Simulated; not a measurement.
The system is Mn3Si.

```xyz
4
Lattice="0.0000 2.8610 2.8610 2.8610 0.0000 2.8610 2.8610 2.8610 0.0000" Properties=species:S:1:pos:R:3 pbc="T T T"
Mn    4.2915    4.2915    4.2915
Mn    1.4305    1.4305    1.4305
Mn    2.8610    2.8610    2.8610
Si    0.0000    0.0000    0.0000
```

Base run:

- Program: an electronic-structure code
- Functional: PBE
- Potentials or basis: built-in PAW
- Cutoff: 420 eV (not typed: the program's choice for these potentials)
- k mesh: 7 × 7 × 7
- Occupations: fermi-dirac, width 0.05 eV
- Spin: collinear spin, ferromagnetic start
- Starting moments: [5.0, 5.0, 5.0, 0.0] μB
- Fixed moment: 15 μB

Its results: pressure 95.5 GPa; site moments Mn +4.15, +4.28; Si +0.46 μB.

The run is repeated on the same cell with these changes: fixed moment from 15 μB to 12 μB; moments at the start from [5.0, 5.0, 5.0, 0.0] to [4.0, 4.0, 4.0, 0.0]. What comes out?

Pressure 50.2 GPa; site moments Mn +3.53, +3.78; Si +0.10 μB.

Caveats: the pressure on the cell as given is tens of GPa; the total moment is fixed, so each spin has its own Fermi level; the thresholds are loose for stress.

Of two timed runs behind this (PBE single point; inputs of 4 atoms), the shorter took 3.2 s of wall time and the longer 3.6 s, on 2 threads of Arm Neoverse V1. The hosts were shared with other jobs. The program was a development build.
